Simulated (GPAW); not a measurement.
Runs of GPAW 26.7.0 on TaS2. It takes space group P6_3/mmc (No. 194, hexagonal). The conventional cell has a = 3.339 Å, b = 3.339 Å, c = 12.551 Å, α = 90.00°, β = 90.00°, γ = 120.00°. Ta (site symmetry -6m2) is surrounded by 6 S at 2.47 Å. Around S (site symmetry 3m) lie 3 Ta at 2.47 Å. The cell is a database's computed one.

```tsv
task	level	potentials or basis	spin	cell	band path	band points	spin axis theta (degrees)	spin axis phi (degrees)	data set	gap on the mesh (eV)	pressure (GPa)	V0 of scaled cells (Å³/atom)	relaxed volume (Å³/atom)	B0 (GPa)	largest force (eV/Å)
single point	TB-mBJ	GPAW PAW data sets for LDA (gpaw-data 1.2.1), pw	off	as given	-	-	-	-	-	none	-	-	-	-	-
band structure	MS2	GPAW PAW data sets (gpaw-data 1.2.1), pw	SOC, no magnetisation	as given	GMKGALHA,LM,KH	60	0	0	-	-	-0.6	-	-	-	0.07
band structure	PBE	JTH PAW 2.0, PBE, pw	off	as given	GMKGALHA,LM,KH	80	-	-	S jth, Ta jth	-	1.8	-	-	-	(b)
relaxation of cell and atoms	BP86+D3	PAW data sets generated in the run's folder for this functional, pw	off	relaxed	-	-	-	-	-	none	0.0	-	(a)	-	0.01
equation of state	LDA	JTH PAW 2.0, LDA, pw	off	as given	-	-	-	-	S jth, Ta jth	-	-	19.36	-	137	-
relaxation of cell and atoms	PBE	GPAW PAW data sets (gpaw-data 1.2.1), pw	off	relaxed	-	-	-	-	-	none	0.0	-	22.04	-	-
band structure	LDA	the program's PAW data sets (release 1.2.1) made for this functional, other valence, pw	off	as given	GMKGALHA,LM,KH	100	-	-	Ta 5	-	-3.7	-	-	-	0.02
equation of state	PBE	PAW data sets generated in the run's folder for this functional, pw	off	as given	-	-	-	-	-	-	-	(c)	-	123	-
```

Alike in all rows: k mesh 6 × 6 × 2; cutoff (eV) 600; smearing fermi-dirac 0.05 eV; the mesh is coarse, so values aren't converged.

Task: Fill in the values left out.

Result: (a) 18.19; (b) 0.22; (c) 20.48.

Caveats: all runs use coarse meshes; this functional lacks dispersion, which binds the layers, so the pressure and a relaxed spacing across them are unreliable (some runs); the PAW data sets were made with another functional, which shifts forces and pressure a little (some runs); the program truncates these outside data sets (some runs); spin-orbit coupling is left out, which moves the levels of the heavy elements (some runs); the real-space grid changes only in steps as the cell moves (some runs); the cell was scaled at fixed shape and fractional positions, which overstates the stiffness of a crystal with free parameters, most of all of layers and chains (some runs); a model potential gives levels but no total energy (some runs).

A k mesh can miss the band edges, and rows without SOC leave out spin-orbit coupling on Ta.

A gap of «none» marks a metal or a gap under the smearing width.

The runs don't all hold the same shells in valence.

Timing: 8 timed runs behind this (inputs of 6 atoms) took 2.1 to 9.5 min of wall time each (median 3.5 min), on one thread of various AMD EPYC processors. Among them: LDA equation of state, 2.1 min; PBE band structure, 2.5 min; TB-mBJ single point, 3 min; MS2 band structure, 4.1 min; BP86+D3 cell relaxation, 7.6 min; PBE cell relaxation, 9.5 min. The times give a sense of scale, and aren't a controlled comparison. The hosts were shared with other jobs, which can slow a run.
